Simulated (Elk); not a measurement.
V L2,3-edge absorption of VN

```
CELL_PARAMETERS angstrom
0.00000 2.06400 2.06400
2.06400 0.00000 2.06400
2.06400 2.06400 0.00000
ATOMIC_POSITIONS crystal
V 0.00000 0.00000 0.00000
N 0.50000 0.50000 0.50000
```

Atoms are numbered in the order listed.

The cell comes from COD entry 9008765, which wasn't checked; take it as a given geometry.

Method: DFT, PBE, all-electron APW+lo, Dirac cores, scalar-relativistic bands with second-variational spin-orbit coupling in Elk 11.2.3 with local patches.

Settings: a Γ-centred 12×12×12 k mesh, Fermi–Dirac smearing of 0.272 eV, R·Kmax = 8 on the mean sphere radius, lmax = 10, spin-polarised from start moments V1 up (the moments died away, and the run ended non-magnetic); no run of a second program bears this one out, and levels, gaps and moments can depend on Elk's basis and start; second-variational spin–orbit splittings of p shells run somewhat low.

The V 2p shell is put among the bands by a local orbital, and Im ε is summed over dipole transitions between independent particles: no core hole and no many-body shifts, Lorentzian width 0.27 eV, then smoothed by a Gaussian of σ = 0.45 eV. The mean is that of the xx, yy and zz components. Energies count from the threshold (the core level to the lowest empty state), 496 eV on the Kohn–Sham scale; measured edges lie higher. Transitions from the deeper spin–orbit partner start 7.0 eV higher, and overlap the range shown. Heights depend on the basis, and the smearing of the occupations adds weight just under the threshold. Peak positions grow less certain, by 1 to 2 eV, past some 12 eV over an onset, and fine ripples come from the finite k mesh.

Q: Where do the distinct peaks (prominence of 5 units or more within the range shown) of the orientation-averaged spectrum lie (height, with the largest as 100)?

A: 1.2 eV (100), 8.2 eV (52).

Q: Tabulate the spectrum, scaled to 100 at the maximum of the mean.

A: 
| E − threshold (eV) | mean |
| --- | --- |
| -1.4 | 6 |
| -0.8 | 13 |
| -0.3 | 32 |
| 0.3 | 66 |
| 0.9 | 96 |
| 1.4 | 93 |
| 2.0 | 67 |
| 2.6 | 56 |
| 3.2 | 54 |
| 3.7 | 48 |
| 4.3 | 39 |
| 4.9 | 26 |
| 5.4 | 14 |
| 6.0 | 10 |
| 6.6 | 15 |
| 7.2 | 30 |
| 7.7 | 47 |
| 8.3 | 51 |
| 8.9 | 38 |
| 9.4 | 30 |
| 10.0 | 29 |
| 10.6 | 27 |
| 11.2 | 24 |
| 11.7 | 20 |
| 12.3 | 18 |
| 12.9 | 21 |
| 13.4 | 20 |
| 14.0 | 14 |
| 14.6 | 8 |
| 15.2 | 5 |
| 15.7 | 4 |
| 16.3 | 4 |
| 16.9 | 5 |
| 17.4 | 5 |

Run time: the Elk run behind this (2 atoms in its input) needed 45 min of wall time on one thread (processor not recorded).
